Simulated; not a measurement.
Crystal: WO3.

```
W O
1.0
     3.80620    0.00000    0.00000
     0.00000    3.80620    0.00000
     0.00000    0.00000    3.80620
W O
1 3
Direct
  0.00000 0.00000 0.00000
  0.50000 0.00000 0.00000
  0.00000 0.50000 0.00000
  0.00000 0.00000 0.50000
```

The cell comes from a database or a generator and needn't be the stable form of this composition.

Base run:

| Quantity | Value |
| --- | --- |
| Program | unnamed code |
| Functional | PBE0 |
| Potentials or basis | built-in PAW |
| Cutoff | 420 eV (not typed: the program's choice for these potentials) |
| k mesh | 4 × 4 × 4 |
| Occupations | fermi-dirac, width 0.05 eV |
| Spin | no spin polarisation |

Its results: band gap on the k mesh 2.39 eV, indirect (least direct gap 3.47 eV); pressure -4.8 GPa.

**Question.** The run is repeated on the same cell with these changes: functional from PBE0 to PBEsol0. What comes out?

**Answer.** Band gap on the k mesh 2.32 eV, indirect (least direct gap 3.40 eV); pressure -8.5 GPa.

Caveats: spin-orbit coupling is left out, which moves the levels of the heavy elements; the PAW data sets come from PBE, with cores solved anew for the run's functional, which leaves a small shift of forces and pressure; the thresholds are loose for stress.

Wall-clock times with 4 atoms in the input: PBEsol0 band structure, 13 s on one NVIDIA H100 GPU, with 2 threads of AMD EPYC 7R13 (Zen 3); PBE0 band structure, 2.3 min on 2 threads of Intel Xeon Platinum 8259CL (Skylake/Cascade Lake). This isn't a like-for-like benchmark. The hosts were shared with other jobs. The program was a development build.
